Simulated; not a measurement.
CuSiO3:

```
Cu Si O
1.0
     8.95814    0.00000    0.00000
     0.00000    2.86025    0.00000
     0.00000    0.00000    4.91824
Cu Si O
2 2 6
Cartesian
  0.0000 0.0000 2.4591
  4.4791 0.0000 2.4591
  2.2395 1.4301 0.6007
  6.7186 1.4301 4.3175
  6.7186 0.0000 0.2694
  2.2395 0.0000 4.6489
  0.8712 1.4301 1.4968
  8.0869 1.4301 3.4214
  3.6079 1.4301 1.4968
  5.3503 1.4301 3.4214
```

The cell is a database's computed one.

```yaml
Program: an electronic-structure code
Task: relaxation of cell and atoms
Functional: LDA
Potentials_or_basis: built-in PAW
Cutoff: "420 eV (not typed: the program's choice for these potentials)"
k_mesh: 3 × 9 × 6
Occupations: fermi-dirac, width 0.05 eV
Spin: no spin polarisation
Hubbard_terms: Cu d U = 5 eV
```

At the start: volume 12.60 Å³/atom.

Question: How do energy, volume and symmetry change on relaxing?

Answer: It ends after 15 steps and the volume is 11.04 Å³/atom (-12.4 %); space group Pmma (No. 51, to 0.05 Å).

Step by step:
| step | energy change (eV) | largest force (eV/Å) | volume (Å³) |
| --- | --- | --- | --- |
| 1 | 0.0000 | 0.6192 | 126.02 |
| 2 | -0.2112 | 0.2924 | 117.38 |
| 3 | -0.2783 | 0.0480 | 109.00 |
| 4 | -0.2693 | 0.1477 | 113.71 |
| 5 | -0.2744 | 0.0637 | 113.06 |
| 6 | -0.2758 | 0.0508 | 112.96 |
| 7 | -0.2779 | 0.0088 | 112.70 |
| 8 | -0.2791 | 0.0081 | 112.51 |
| 9 | -0.2390 | 0.0091 | 112.51 |
| 10 | -0.2575 | 0.0686 | 109.59 |
| 11 | -0.2533 | 0.0138 | 110.68 |
| 12 | -0.2536 | 0.0075 | 110.64 |
| 13 | -0.2436 | 0.0078 | 110.64 |
| 14 | -0.2453 | 0.0007 | 110.37 |
| 15 | -0.2440 | 0.0008 | 110.37 |

Final structure:
```
Cu Si O
1.0
     8.42578    0.00000    0.00000
     0.00000    2.84071    0.00000
     0.00000    0.00000    4.61139
Cu Si O
2 2 6
Direct
  0.00000 0.00000 0.50000
  0.50000 0.00000 0.50000
  0.25000 0.50000 0.08692
  0.75000 0.50000 0.91308
  0.75000 0.00000 0.09757
  0.25000 0.00000 0.90243
  0.09052 0.50000 0.28467
  0.90948 0.50000 0.71533
  0.40948 0.50000 0.28467
  0.59052 0.50000 0.71533
```

Caveat: the plane-wave basis is chosen anew once the cell has moved, so the energies of steps on either side of that aren't comparable; the pressure holds a Pulay correction of +0.9 GPa for the finite cutoff; the run has no spin polarisation; U without spin polarisation on a metal has little footing; the PAW data sets come from PBE, with cores solved anew for the run's functional, which leaves a small shift of forces and pressure.

Run time: the LDA+U cell relaxation behind this (10 atoms in its input) needed 1.7 min of wall time on 4 threads of Arm Neoverse V1, with a peak memory of 0.64 GiB. Launch command: `dft run input.yaml --threads 4 --pin off --max-ram 11264MiB --backend cpu --events-out ev --progress --plain --runs-dir out`. The host was shared with other jobs. The program was a development build.
